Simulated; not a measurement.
NiTe2 (Melonite):

```
Te Ni
1.0
     3.86100    0.00000    0.00000
    -1.93050    3.34372    0.00000
     0.00000    0.00000    5.29700
Te Ni
2 1
Direct
  0.66667 0.33333 0.75000
  0.33333 0.66667 0.25000
  0.00000 0.00000 0.00000
```

| Property | Result |
| --- | --- |
| Program | unnamed code |
| Task | relaxation of cell and atoms |
| Functional | PBE |
| Dispersion | D3(BJ) |
| Potentials or basis | built-in PAW |
| Cutoff | 420 eV (not typed: the program's choice for these potentials) |
| k mesh | 8 × 8 × 5 |
| Occupations | fermi-dirac, width 0.05 eV |
| Spin | collinear spin, ferromagnetic start |
| Starting moments | [0.0, 0.0, 1.0] μB |

At the start: volume 22.79 Å³/atom.

**Question.** How do energy, volume and symmetry change on relaxing?

**Answer.** It ends after 6 steps and the volume is 21.78 Å³/atom (-4.4 %); space group P-3m1 (No. 164, to 0.05 Å); moment 0.00 μB per cell.

Step by step:
```tsv
step	energy change (eV)	largest force (eV/Å)	volume (Å³)
1	0.0000	0.0050	68.38
2	-0.0252	0.0765	65.92
3	-0.0294	0.0215	65.35
4	-0.0299	0.0143	65.32
5	-0.0300	0.0004	65.35
6	-0.0292	0.0004	65.35
```

Final structure:
```
Te Ni
1.0
     3.84918    0.00000    0.00000
    -1.92459    3.33349    0.00000
     0.00000    0.00000    5.09297
Te Ni
2 1
Direct
  0.66667 0.33333 0.74343
  0.33333 0.66667 0.25657
  0.00000 0.00000 0.00000
```

Caveat: the plane-wave basis is chosen anew once the cell has moved, so the energies of steps on either side of that aren't comparable; the starting moments weren't kept.

Timing: the PBE+D3(BJ) cell relaxation behind this (3 atoms in its input) took 25 s of wall time on 2 threads of Intel Xeon Platinum 8488C (Sapphire Rapids), with a peak memory of 0.53 GiB. The command was `dft run input.yaml --threads 2 --pin off --max-ram 5632MiB --backend cpu --events-out ev --progress --plain --runs-dir out`. The host was shared with other jobs. The program was a development build.
